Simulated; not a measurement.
**From La3Te4 to Mg₃Te₄**

```
Te La
1.0
    -4.83572    4.83572    4.83572
     4.83572   -4.83572    4.83572
     4.83572    4.83572   -4.83572
Te La
8 6
Cartesian
  0.8027 0.8027 0.8027
  -1.6151 1.6151 6.4508
  -0.8027 4.0330 0.8027
  6.4508 -1.6151 1.6151
  0.8027 -0.8027 4.0330
  3.2206 3.2206 3.2206
  4.0330 0.8027 -0.8027
  1.6151 6.4508 -1.6151
  3.6268 0.0000 2.4179
  2.4179 3.6268 0.0000
  1.2089 0.0000 7.2536
  7.2536 1.2089 0.0000
  0.0000 2.4179 3.6268
  0.0000 7.2536 1.2089
```

Computed with plane-wave PAW DFT: r2SCAN, 500 eV cutoff, 5×5×5 Γ-centred mesh, fermi-dirac occupations of width 0.100 eV. Spin: none. Single points at fixed atoms.

Now every La is replaced by Mg on the same fractional sites, and the cell goes from 32.31 to 26.30 Å³ an atom (a = 7.820 Å, b = 7.820 Å, c = 7.820 Å, α = 109.47°, β = 109.47°, γ = 109.47°; 6×6×6 Γ-centred mesh, fermi-dirac occupations of width 0.074 eV).

What changes?

The runs give:

```tsv
quantity	La3Te4	Mg₃Te₄
pressure (GPa)	0.5	0.7
formation energy (eV/atom)	-1.838	-0.373
```

Mean Bader charges in e: La +1.63 becomes Mg +1.62; Te -1.22 → -1.22. Mg is more electronegative than La (Pauling 1.31 against 1.10), and the charges barely move. Neither shows a clear gap on its mesh. At these unrelaxed cells the formation energy of La3Te4 is the lower, by 1.47 eV an atom.

Origins: La3Te4, a database entry at a slightly scaled volume; Mg3Te4, a known structure type with other elements put in, at an estimated volume. An invented cell need not be a known compound.

Caveats: atoms and cells are not relaxed; pressure is positive in compression; a dash marks a value that doesn't apply or isn't given.

Cost: of two timed runs behind this (inputs of 14 atoms), the shorter needed 7.9 min of wall time and the longer 11 min, on one thread (processor not recorded). The program was a development build.
